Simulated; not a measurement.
## Structure search for MnGe

Level of theory: DFT PBE, scalar-relativistic, plane waves, PAW. All cells share a 420 eV cutoff and Γ-centred k meshes spaced at most about 0.3 Å⁻¹ (about 0.25 or finer for metals, 2π included). Spin is collinear.

The zero of energy is the elements' standard structures at the same level; no fitted shifts are applied.

All energies are static (0 K, no zero-point motion). Larger cells and other orderings weren't all tried, so the list isn't exhaustive. Another magnetic order may lie lower.

Invented guesses and database cells were relaxed alike, and ends that match in structure, energy and magnetic state were merged. ΔE counts from the first row. Coordination counts Ge atoms around Mn (those within 1.25 times the shortest such distance or 1.15 times the sum of covalent radii). The ends were matched against large subsets of the Crystallography Open Database and the Materials Project, so a missing match doesn't prove that a structure is unreported.

```csv
#,reached from,type and space group,atoms,Å³/atom,coordination,ΔE (meV/atom),gap on mesh (eV),moments,in databases
1,a Materials Project cell,"FeSi (B20), P2_13 (No. 198)",8,13.5,Mn 7,0,0.00,"parallel, 2.1 μB",Materials Project
2,WC type (P-6m2),"tungsten carbide, P-6m2 (No. 187)",2,13.8,Mn 6,137,0.00,"parallel, 2.1 μB",no match
3,CuAu (L1_0) type (P4/mmm),"CuAu (L1_0), P4/mmm (No. 123)",2,13.4,Mn 8,224,0.00,"parallel, 2.0 μB",no match
4,WN type (Fm-3m),"rock salt, Fm-3m (No. 225)",2,16.2,Mn 6,283,0.00,"parallel, 3.0 μB, with smaller opposite ones on Ge",no match
```

The lowest: Space group P2_13 (No. 198), cubic, a = 4.758 Å. Mn has 4 Ge at 2.42–2.49 Å, 3 Ge at 2.67 Å and 6 Mn at 2.92 Å; Ge has 4 Mn at 2.42–2.49 Å, 3 Mn at 2.67 Å and 6 Ge at 2.95 Å. Its energy over the elements is −0.10 eV/atom. It lies below the elements, which doesn't yet make it stable against other compounds or structures. Materials Project cells can be hypothetical, and an observed structure of this formula, if there is one, may be missing.

```cif
data_structure
_symmetry_space_group_name_H-M 'P 1'
_symmetry_Int_Tables_number 1
_cell_length_a 4.7577
_cell_length_b 4.7577
_cell_length_c 4.7577
_cell_angle_alpha 90.000
_cell_angle_beta 90.000
_cell_angle_gamma 90.000
_cell_volume 107.69
loop_
_atom_site_label
_atom_site_type_symbol
_atom_site_fract_x
_atom_site_fract_y
_atom_site_fract_z
_atom_site_occupancy
Mn1 Mn 0.63652 0.13652 0.36348 1
Mn2 Mn 0.13652 0.36348 0.63652 1
Mn3 Mn 0.36348 0.63652 0.13652 1
Mn4 Mn 0.86348 0.86348 0.86348 1
Ge1 Ge 0.34296 0.84296 0.65704 1
Ge2 Ge 0.84296 0.65704 0.34296 1
Ge3 Ge 0.65704 0.34296 0.84296 1
Ge4 Ge 0.15704 0.15704 0.15704 1
```

The second: Space group P-6m2 (No. 187), hexagonal, a = 2.922 Å, c = 3.726 Å. Around Mn lie 6 Ge at 2.51 Å and 6 Mn at 2.92 Å; around Ge lie 6 Mn at 2.51 Å and 6 Ge at 2.92 Å. Counting Ge atoms around Mn, the first has Mn 7 and the second has Mn 6. Cells relaxed within their symmetry can be saddle points.

```
Mn Ge
1.0
     2.92212    0.00000    0.00000
    -1.46106    2.53063    0.00000
     0.00000    0.00000    3.72596
Mn Ge
1 1
Direct
  0.00000 0.00000 0.00000
  0.66667 0.33333 0.50000
```

Some structure types and database cells were kept out of the candidates from the start, so a known form may be missing.
